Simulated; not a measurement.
**LaMgNi₄**

Computed with an electronic-structure code (plane waves, PAW, 420 eV cutoff): PBE with spin–orbit coupling, two-component spinors, Γ-centred 8×8×8 mesh, 0.05 eV Gaussian smearing. The datasets are the program's generated set soft_2.

```
La Mg Ni
1.0
     0.00000    3.57404    3.57404
     3.57404    0.00000    3.57404
     3.57404    3.57404    0.00000
La Mg Ni
1 1 4
Direct
  0.00000 0.00000 0.00000
  0.75000 0.75000 0.75000
  0.37683 0.86949 0.37684
  0.37684 0.37684 0.37683
  0.37684 0.37684 0.86949
  0.86949 0.37683 0.37684
```

The chain of runs began from a structure of the Materials Project database, expanded in volume; all values here are this work's own. Such entries can be computed or ordered models and not known phases.

Magnetic state: ferromagnetic, site spin moments Ni 0.11 μB, along [001] (Cartesian), which lowers the symmetry.

At this volume the pressure is -0.10 GPa; it isn't quite the equilibrium of this level of theory.

Path: Γ–X–U | K–Γ–L–W–X, with Γ = (0.000, 0.000, 0.000), X = (-0.500, -0.500, 0.000), U = (-0.375, -0.375, 0.250), K = (-0.375, 0.000, 0.375), L = (0.000, 0.000, 0.500), W = (-0.500, -0.250, 0.250) in reciprocal vectors of the calculation's cell.

Is it a metal or an insulator, and if it has a gap, where are the band edges on this path?

A metal: bands cross the Fermi level.

Levels between -3 and 5 eV from the Fermi level at the path's named points:
```tsv
point	below E_F (eV)	above E_F (eV)
Γ	-2.41 -2.40 -2.39 -2.35 -2.33 -2.32 -2.30 -2.30 -2.16 -2.16 -0.92 -0.91 -0.89 -0.88 -0.82 -0.81 -0.79 -0.78 -0.78 -0.74 -0.71 -0.70 -0.69 -0.67 -0.66 -0.64	0.00 0.01 0.02 0.03 0.03 0.04 0.07 0.10 0.13 0.26 0.28 0.29 0.53 0.54 0.64 0.64 0.65 0.65 3.06 3.07 3.07 3.07 3.08 3.08 3.18 3.19 3.34 3.34 3.38 3.38 3.39 3.39 4.68 4.69 4.84 4.85 4.86 4.87
X	-2.57 -2.52 -2.51 -2.45 -2.44 -2.37 -2.22 -2.11 -2.09 -1.97 -1.93 -1.91 -1.88 -1.86 -1.80 -1.79 -1.75 -1.71 -1.58 -1.58 -1.56 -1.53 -1.49 -1.47 -1.44 -1.39 -1.22 -1.22 -1.16 -1.15 -0.76 -0.75 -0.74 -0.70 -0.62 -0.61 -0.59 -0.55 -0.23 -0.18	1.50 1.59 1.62 1.63 1.65 1.72 2.95 2.95 3.10 3.10 3.13 3.14 3.16 3.18 3.27 3.27 3.28 3.29 3.47 3.47 3.48 3.48 3.62 3.63 3.74 3.74
U	-2.59 -2.58 -2.51 -2.51 -2.35 -2.28 -2.23 -2.22 -2.19 -2.17 -2.11 -2.08 -2.03 -1.93 -1.92 -1.81 -1.73 -1.67 -1.63 -1.59 -1.58 -1.50 -1.29 -1.25 -1.20 -1.19 -1.13 -1.08 -1.06 -0.97 -0.91 -0.86 -0.78 -0.77 -0.64 -0.55 -0.51 -0.38 -0.14 -0.06	0.59 0.64 1.35 1.44 2.50 2.53 2.97 2.98 3.09 3.10 3.17 3.17 3.25 3.31 3.32 3.33 3.38 3.39 3.44 3.47 3.52 3.55 3.74 3.76 3.97 3.99
K	-2.58 -2.57 -2.52 -2.52 -2.35 -2.27 -2.24 -2.22 -2.19 -2.15 -2.10 -2.09 -2.04 -1.92 -1.91 -1.81 -1.73 -1.66 -1.62 -1.60 -1.60 -1.49 -1.28 -1.26 -1.22 -1.20 -1.11 -1.06 -1.06 -0.97 -0.89 -0.85 -0.81 -0.76 -0.64 -0.55 -0.52 -0.38 -0.12 -0.07	0.59 0.64 1.35 1.44 2.51 2.53 2.97 2.98 3.09 3.10 3.17 3.17 3.25 3.31 3.32 3.33 3.38 3.39 3.44 3.47 3.52 3.55 3.73 3.76 3.97 3.99
L	-2.98 -2.97 -2.68 -2.63 -2.50 -2.41 -2.27 -2.24 -2.17 -2.15 -1.97 -1.92 -1.89 -1.86 -1.80 -1.79 -1.78 -1.74 -1.70 -1.67 -1.58 -1.58 -1.34 -1.31 -1.23 -1.20 -0.86 -0.84 -0.82 -0.77 -0.71 -0.68 -0.66 -0.62 -0.53 -0.50	0.07 0.27 0.60 0.62 0.87 0.89 0.94 0.96 2.22 2.23 2.26 2.27 3.01 3.01 3.02 3.03 3.06 3.07 3.23 3.23 3.31 3.31 3.34 3.34 3.46 3.46 4.08 4.09 4.17 4.17 4.28 4.29
W	-2.91 -2.86 -2.53 -2.46 -2.35 -2.33 -2.23 -2.19 -2.09 -2.03 -2.01 -1.99 -1.94 -1.91 -1.87 -1.87 -1.77 -1.74 -1.61 -1.53 -1.52 -1.46 -1.39 -1.35 -1.35 -1.23 -1.13 -1.07 -0.99 -0.97 -0.95 -0.92 -0.83 -0.79 -0.57 -0.52 -0.44 -0.37 -0.05	0.03 0.12 0.22 1.72 1.79 2.44 2.48 2.83 2.86 3.07 3.11 3.11 3.15 3.19 3.26 3.29 3.35 3.46 3.47 3.48 3.50 3.53 3.56 3.68 3.71 4.23 4.28
```

So small a moment in a metal hangs on mesh and smearing, and semilocal functionals can overstate it, so the real crystal may have none. Site moments are of spin, integrated over Gaussian weights of 0.5 Å, which gives about a tenth less on f atoms than spheres do.

Cost: the run behind this (6 atoms in its input, 3 SCF iterations) took 11 min on 4 threads of Arm Neoverse V2, with a peak memory of 4.3 GiB. Launch command: `dft run input.yaml --threads 4 --pin off --max-ram 7168MiB --backend cpu --events-out ev --progress --plain --runs-dir out`. The host was shared with other jobs. The program was a development build.
